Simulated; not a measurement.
Write the native input for the program that does the following.

* Task: band structure
* Functional: PBE0
* Potentials or basis: built-in PAW
* Cutoff: 420 eV (not typed: the program's choice for these potentials)
* k mesh: 6 × 6 × 4
* Occupations: fermi-dirac, width 0.05 eV
* Spin: no spin polarisation
* Path: [["G", "M", "K", "G", "A", "L", "H", "A"], ["L", "M"], ["K", "H"]]
* Points for each segment of the path: 4

AlP:

```
P Al
1.0
     3.86348    0.00000    0.00000
    -1.93174    3.34587    0.00000
     0.00000    0.00000    6.34144
P Al
2 2
Cartesian
  1.9317 1.1153 5.5483
  0.0000 2.2306 2.3776
  1.9317 1.1153 3.1712
  0.0000 2.2306 0.0004
```

Measurements of this composition are mostly on another form, of space group No. 216.

The input as run:

input

```
crystal:
  lattice:
    - [3.8634827889, 0.0, 0.0]
    - [-1.9317413945, 3.3458742423, 0.0]
    - [0.0, 0.0, 6.34144315]
  atoms:
    - { symbol: P, position: [0.6666666667, 0.3333333333, 0.874931] }
    - { symbol: P, position: [0.3333333333, 0.6666666667, 0.374931] }
    - { symbol: Al, position: [0.6666666667, 0.3333333333, 0.500069] }
    - { symbol: Al, position: [0.3333333333, 0.6666666667, 6.9e-05] }
hamiltonian:
  xc: pbe0
  pseudopotentials: { kind: paw }
kpoints:
  mp_grid: { grid: [6, 6, 4] }
  band_path:
    path:
      - [[0.0, 0.0, 0.0], [0.5, 0.0, 0.0], [0.3333333333, 0.3333333333, 0.0], [0.0, 0.0, 0.0], [0.0, 0.0, 0.5], [0.5, 0.0, 0.5], [0.3333333333, 0.3333333333, 0.5], [0.0, 0.0, 0.5]]
      - [[0.5, 0.0, 0.5], [0.5, 0.0, 0.0]]
      - [[0.3333333333, 0.3333333333, 0.0], [0.3333333333, 0.3333333333, 0.5]]
    npoints: 4
scf:
  occupations: { method: fermi_dirac, width: 0.05 }
  n_extra_bands: 10
output:
  forces: true
  stress: true
  eigenvalues: true
  fatbands: false
```

It gave:

| Quantity | Value |
| --- | --- |
| Pressure | 0.0 GPa |
| Largest force | 0.004 eV/Å |
| Band gap on the k mesh | 3.35 eV, indirect (least direct gap 3.92 eV) |
| Band gap along the path | 3.35 eV, indirect (least direct gap 3.92 eV) |

Caveat: the PAW data sets come from PBE, with cores solved anew for the run's functional, which leaves a small shift of forces and pressure; the thresholds are loose for stress.

Wall time 43 s on 1 × NVIDIA H100 80GB HBM3 with 2 threads of AMD EPYC 7R13 Processor (Zen 3), with other jobs on the host, peak memory 2.3 GiB.
